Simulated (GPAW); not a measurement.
## GaAs: equation of state with OLYP

The system is GaAs.

```xyz
2
Lattice="0.0000 2.8268 2.8268 2.8268 0.0000 2.8268 2.8268 2.8268 0.0000" Properties=species:S:1:pos:R:3 pbc="T T T"
As    4.2403    4.2403    4.2403
Ga    0.0000    0.0000    0.0000
```

| Property | Result |
| --- | --- |
| Program | GPAW 26.7.0 |
| Task | equation of state |
| Functional | OLYP |
| Potentials or basis | PAW data sets generated in the run's folder for this functional |
| Cutoff | 600 eV |
| Basis | pw |
| k mesh | 8 × 8 × 8 |
| Occupations | fermi-dirac, width 0.05 eV |
| Spin | no spin polarisation |
| Eigensolver | davidson |
| Maxiter | 150 |
| Eos scales | [0.94, 0.96, 0.98, 1.0, 1.02, 1.04, 1.06] |

| Quantity | Value |
| --- | --- |
| Equilibrium volume | 24.43 Å³/atom (rough: see the caveat) |
| Bulk modulus | 58 GPa (rough) |

Energy against volume, from the lowest point:
```csv
volume (Å³/atom),energy (meV/atom)
21.234,96.17
21.686,67.59
22.138,44.75
22.590,27.07
23.041,14.03
23.493,5.15
23.945,0.00
```

It took 71 s on 1 thread of Arm Neoverse V1, on a shared host, peak memory 0.22 GiB.

Caveat: the minimum lies near or beyond the end of the volumes run.
